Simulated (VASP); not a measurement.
A run of VASP 6.6.1 is set up as follows.

The input INCAR:

```
PREC = Accurate ; ENCUT = 520
EDIFF = 1E-7 ; ISMEAR = 0
SIGMA = 0.1 ; LREAL = F
LASPH = T ; NELM = 100
ALGO = Normal ; ISIF = 2
LWAVE = F ; LCHARG = T
GGA = PE ; LELF = T
LVHAR = T ; NBANDS = 14
```

KPOINTS

```
regular mesh
0
Gamma
  16 16 16
```

The input POSCAR:

```
VH2
1.0
    0.0000000000      2.1050576317      2.1050576317
    2.1050576317      0.0000000000      2.1050576317
    2.1050576317      2.1050576317      0.0000000000
V H
1 2
Direct
    0.0000000000      0.0000000000      0.0000000000
    0.2500000000      0.2500000000      0.2500000000
    0.7500000000      0.7500000000      0.7500000000
```

Potentials or basis: VASP PAW PBE potentials, release 64 (V_sv, H).

Run with:

```sh
$ cat potpaw_PBE.64/V_sv/POTCAR potpaw_PBE.64/H/POTCAR > POTCAR
$ mpirun -np 1 vasp_std > vasp.out
```

Question: Predict the pressure.

Answer: 0.1 GPa.

Question: Estimate the band gap on the k mesh.

Answer: None (metal or under the smearing width).

The PBE single point behind this (3 atoms in its input) took 16 s of wall time on one MPI rank of Intel Xeon Platinum 8488C (Sapphire Rapids). The host was shared with other jobs.
